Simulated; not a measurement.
## YC2: all-electron results

```yaml
crystal:
  lattice:
    - [-1.83855, 1.83855, 3.09410]
    - [1.83855, -1.83855, 3.09410]
    - [1.83855, 1.83855, -3.09410]
  atoms:
    - { symbol: Y, position: [0.00000, 0.00000, 0.00000] }
    - { symbol: C, position: [0.39510, 0.39510, 0.00000] }
    - { symbol: C, position: [0.60490, 0.60490, 0.00000] }
```

Atoms are numbered in the order listed.

Conventional cell: a = 3.677 Å, b = 3.677 Å, c = 6.188 Å, α = 90.00°, β = 90.00°, γ = 90.00°. Y (atom 1) has 10 C at 2.44 to 2.68 Å as nearest neighbours. C (atom 2) is surrounded by 1 C at 1.30 Å.

The cell is COD entry 1532420, as deposited and not checked against the literature; nothing was relaxed.

Spin polarisation is left out, and whether a magnetic state lies lower isn't shown here.

The calculation used DFT, PBE, all-electron LAPW, scalar-relativistic.

Sampling and basis: a Γ-centred 10×10×13 k mesh, Fermi–Dirac smearing of 0.05 eV, basis error target 1 meV/atom, no spin polarisation; this mesh doesn't keep the crystal's whole symmetry, which leaves small spurious terms.

```yaml
Largest_force: 0.097 eV/Å on C2
Pressure_at_this_cell: 0.31 GPa
Löwdin_charges_with_0.06_e_of_the_cell_spilling_out_of_the_atomic_basis_so_their_sizes_and_signs_hang_on_that_basis: Y1 0.80, C2 -0.37 e
Density_of_states_at_the_Fermi_level_0.2_eV_bin: 0.77 states/eV per cell
Volume_per_atom: 94.1 bohr³
```

Band gap: what does the calculation give?

none: with an odd electron count and no spin polarisation the bands can't all be full, a metal in this set-up (spin order or a larger cell could open a gap).

Give the computed value. Stress xx, yy, zz (compression positive).

0.09, 0.09, 0.76 GPa.

The run behind this (3 atoms in its input) took 4.3 min of wall time on one thread (processor not recorded). The program was a development build.
